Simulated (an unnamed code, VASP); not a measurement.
## TaN: VASP beside the unnamed code

```
Ta N
1.0
     3.04800    0.00000    0.00000
    -1.52400    2.63965    0.00000
     0.00000    0.00000    4.91800
Ta N
2 2
Direct
  0.00000 0.00000 0.00000
  0.00000 0.00000 0.50000
  0.33333 0.66667 0.25000
  0.66667 0.33333 0.75000
```

Alike in both runs: task electric field gradients; functional PBE; k mesh 9 × 9 × 5; occupations fermi-dirac, width 0.01 eV; no spin polarisation.

|  | VASP | unnamed code |
| --- | --- | --- |
| version | VASP 6.6.1 | unnamed code |
| potentials or method | VASP PAW PBE potentials, release 64 (Ta_pv, N), cutoff 520 eV | all-electron PAW with datasets made for the crystal, scalar-relativistic |

VASP gave:

- Vzz of the field gradient on the site that differs most (V/Å²): -176.2

Which values does the unnamed code return?

Vzz of the field gradient on the site that differs most (V/Å²): -200.1.

The unnamed code ran all-electron here, so the differences hold the error of VASP's frozen core and of both bases. The unnamed code warned: «gradients_without_spin_orbit».

 Spin-orbit coupling is left out, which matters for the levels of Ta.

How long it took:

|  | VASP | unnamed code |
| --- | --- | --- |
| wall time | not given | 36 s |
| run on | 1 core | 1 thread |
| processor | AMD EPYC 7R13 (Zen 3) | Intel Xeon Platinum 8488C (Sapphire Rapids) |
| launch command | `mpirun -np 1 vasp_std > vasp.out` | `dft run input.yaml --threads 1 --pin off --max-ram 4096MiB --backend cpu --events-out ev --progress --plain --runs-dir out` |

Each run was timed once on a shared host, so it is rough. A run may also have computed things that aren't shown. The unnamed code was a development build. These times show the scale of the cost.
